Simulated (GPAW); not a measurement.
The system is Al2Cu.

```xyz
3
Lattice="4.1052 0.0000 0.0000 0.0000 4.1052 0.0000 0.0000 0.0000 2.8913" Properties=species:S:1:pos:R:3 pbc="T T T"
Cu    0.0000    0.0000    0.0000
Al    0.0000    2.0526    1.4457
Al    2.0526    0.0000    1.4457
```

The cell comes from a database or a generator and needn't be the stable form of this composition.

- Program: GPAW 26.7.0
- Task: relaxation of cell and atoms
- Functional: PBEsol
- Dispersion: D3(BJ)+ATM
- Potentials or basis: PAW data sets generated in the run's folder for this functional
- Cutoff: 600 eV
- Basis: pw
- k mesh: 6 × 6 × 8
- Occupations: fermi-dirac, width 0.05 eV
- Spin: no spin polarisation

At the start: pressure -4.5 GPa; volume 16.24 Å³/atom.

Where does the relaxation end?

Over 8 steps the energy falls by 16.4 meV/atom and the volume is 15.48 Å³/atom (-4.7 %); space group P4/mmm (No. 123, to 0.05 Å).

Step by step:
| step | energy change (eV) | largest force (eV/Å) | pressure (GPa) | volume (Å³) |
| --- | --- | --- | --- | --- |
| 1 | 0.0000 | 0.0000 | -4.54 | 48.73 |
| 2 | -0.0089 | 0.0000 | -3.99 | 48.41 |
| 3 | -0.0391 | 0.0000 | 0.67 | 46.07 |
| 4 | -0.0399 | 0.0000 | 0.30 | 46.24 |
| 5 | -0.0421 | 0.0000 | -0.23 | 46.48 |
| 6 | -0.0465 | 0.0000 | -0.96 | 46.80 |
| 7 | -0.0483 | 0.0000 | -0.76 | 46.72 |
| 8 | -0.0491 | 0.0000 | -0.13 | 46.44 |

Final structure:
```cif
data_structure
_symmetry_space_group_name_H-M 'P 1'
_symmetry_Int_Tables_number 1
_cell_length_a 4.0906
_cell_length_b 4.0906
_cell_length_c 2.7752
_cell_angle_alpha 90.000
_cell_angle_beta 90.000
_cell_angle_gamma 90.000
_cell_volume 46.44
loop_
_atom_site_label
_atom_site_type_symbol
_atom_site_fract_x
_atom_site_fract_y
_atom_site_fract_z
_atom_site_occupancy
Cu1 Cu 0.00000 0.00000 0.00000 1
Al1 Al 0.00000 0.50000 0.50000 1
Al2 Al 0.50000 0.00000 0.50000 1
```

Caveat: with this Cu data set, volumes or pressures lay over 1.5 % or 2 GPa off other programs in two to four cells of ten; the real-space grid changes only in steps as the cell moves; pairwise dispersion overbinds metals, which lowers pressure and volume.

Run time: the GPAW run behind this (3 atoms in its input) took 3.5 min on one thread of Arm Neoverse V1. The host was shared with other jobs.
